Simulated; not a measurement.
**Energy ranking of Si structures**

These are results of DFT PBEsol, scalar-relativistic, plane waves, PAW, not measurements. All cells share a 420 eV cutoff and Γ-centred k meshes spaced at most 0.3 Å⁻¹ (0.19 for metals, 2π included).

All energies are static (0 K, no zero-point motion). Only the structures computed here compete, so a lower one can exist. The k mesh leaves about 4 meV/atom of noise in metals. No run is spin-polarised.

```
 #                     started from         space group  atoms  V (Å³/atom)  ΔE (meV/atom)  gap on mesh (eV)  rattle test
 1                    database cell     Fd-3m (No. 227)      2         20.0              0              0.46            -
 2                    database cell  P6_3/mmc (No. 194)      4         20.0              9              0.30            -
 3                    database cell       C2/m (No. 12)      8         20.8             71              0.16            -
 4                    database cell       Cmcm (No. 63)     12         21.6             93              0.40            -
 5                    database cell    I4/mmm (No. 139)      4         21.2            110              0.24            -
 6                    database cell       R-3 (No. 148)      8         17.7            116              0.00            -
 7                    database cell      Ia-3 (No. 206)      8         18.0            119              0.00            -
 8                    beta-tin type  I4_1/amd (No. 141)      2         15.0            185              0.00            -
 9                    database cell     Im-3m (No. 229)      6         25.0            251              0.09      returns
10      alpha-mercury type, changed      R-3m (No. 166)      1         15.8            260              0.00  falls lower
11  trigonal selenium type, changed     Pm-3m (No. 221)      1         15.9            262              0.00            -
12               alpha-gallium type       Cmce (No. 64)      4         16.5            284              0.00            -
13                         hcp type  P6_3/mmc (No. 194)      2         14.0            372              0.00            -
14                       omega type    P6/mmm (No. 191)      3         14.4            374              0.00            -
15   black phosphorus type, changed       Fmmm (No. 69)      2         15.1            377              0.00            -
16             iodine type, changed       Fmmm (No. 69)      1         14.2            386              0.00            -
17               samarium (9R) type      R-3m (No. 166)      3         14.0            393              0.00            -
18                         bcc type     Im-3m (No. 229)      1         14.3            394              0.00            -
19                indium (bct) type    I4/mmm (No. 139)      1         14.3            398              0.00            -
20                         fcc type     Fm-3m (No. 225)      1         14.1            405              0.00            -
21         beta-tungsten (A15) type     Pm-3n (No. 223)      8         14.4            469              0.00            -
```

The lowest structure: Space group Fd-3m (No. 227), cubic, a = 5.433 Å. Around Si lie 4 Si at 2.35 Å.

Space group Fd-3m:1 (No. 227). a = 5.433 Å, b = 5.433 Å, c = 5.433 Å, α = 90.00°, β = 90.00°, γ = 90.00°
```json
{"atom": "Si", "site": "8b", "symmetry": "-43m", "x": "0.2500", "y": "0.7500", "z": "0.2500"}
```

The second: Space group P6_3/mmc (No. 194), hexagonal, a = 3.825 Å, c = 6.325 Å. Si is coordinated by 4 Si at 2.35–2.37 Å.

Q: Which structure would take over first under pressure, if all were incompressible?

A: Number 8, I4_1/amd (No. 141), has the least ΔE/ΔV: 185 meV/atom over 20.05 − 15.01 Å³/atom, about 5.9 GPa. This crude estimate ignores compression.

Run times: 63 of the runs behind this (PBEsol cell relaxation) took 0.43 s to 4.6 min of wall time each (median 4 s), on 1 to 8 threads of various AMD EPYC, Arm Neoverse and Intel Xeon processors (where recorded). Some hosts were shared, so the times are rough. The program was a development build.
